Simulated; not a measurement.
Density of states of Sn$_{4}$Pd (Ccce, a = 6.556 Å, b = 11.660 Å, c = 6.520 Å, α = 90.00°, β = 90.00°, γ = 90.00°), in states per eV and primitive cell, averaged over bins of 0.5 eV. Level of theory: DFT PBE, scalar-relativistic, plane waves, PAW.

Settings: cutoff 420 eV, Γ-centred mesh 6×6×6 on the computed 10-atom cell, Gaussian smearing of 0.10 eV; no spin polarisation.

The cell is relaxed at this level. The states (both spins) are summed by tetrahedra on a 9×9×9 mesh at the self-consistent density. Energies are bin centres; the table starts no lower than −8 eV and ends at 6 eV, or lower where the solved bands end.

It is a metal at this level.

```tsv
E − E_F (eV)	total	Sn 5p	Pd 4d	Sn 5s	Sn 4d
-7.80	3.72	1.09	0.18	2.41	0.01
-7.30	4.79	1.17	0.39	3.19	0.01
-6.80	3.99	0.81	0.49	2.65	0.01
-6.30	3.79	0.74	0.60	2.42	0.01
-5.80	4.16	0.72	0.86	2.55	0.01
-5.30	1.04	0.10	0.30	0.63	0.00
-4.80	0.86	0.55	0.26	0.03	0.00
-4.30	5.66	2.69	2.64	0.24	0.01
-3.80	15.78	4.18	11.02	0.44	0.03
-3.30	12.21	2.20	9.33	0.54	0.02
-2.80	8.23	2.20	5.07	0.84	0.01
-2.30	7.60	3.95	2.91	0.60	0.01
-1.80	6.37	4.12	1.42	0.69	0.01
-1.30	5.13	3.62	0.68	0.69	0.01
-0.80	4.76	3.56	0.43	0.61	0.01
-0.30	5.02	3.67	0.45	0.72	0.01
0.20	3.67	2.60	0.32	0.60	0.01
0.70	4.57	3.19	0.34	0.82	0.01
1.20	4.58	3.26	0.32	0.72	0.01
1.70	5.69	4.15	0.35	0.78	0.01
2.20	5.05	3.80	0.26	0.55	0.01
2.70	5.64	4.30	0.25	0.49	0.01
3.20	5.45	4.15	0.17	0.36	0.01
3.70	6.41	4.91	0.16	0.32	0.01
4.20	6.58	5.04	0.14	0.24	0.01
4.70	6.37	4.72	0.10	0.18	0.00
5.20	5.54	3.80	0.07	0.12	0.00
5.70	6.42	3.42	0.06	0.10	0.00
```

The columns after the total are the main Löwdin projections on the occupied valence shells of the potentials; 1 other is left out. The rest of the total lies in those, in shells that are empty in the free atom, which aren't projected, and between the atoms.

Cost: 1 run of about 7.4 core-minutes, on Arm Neoverse V1 (shared hosts).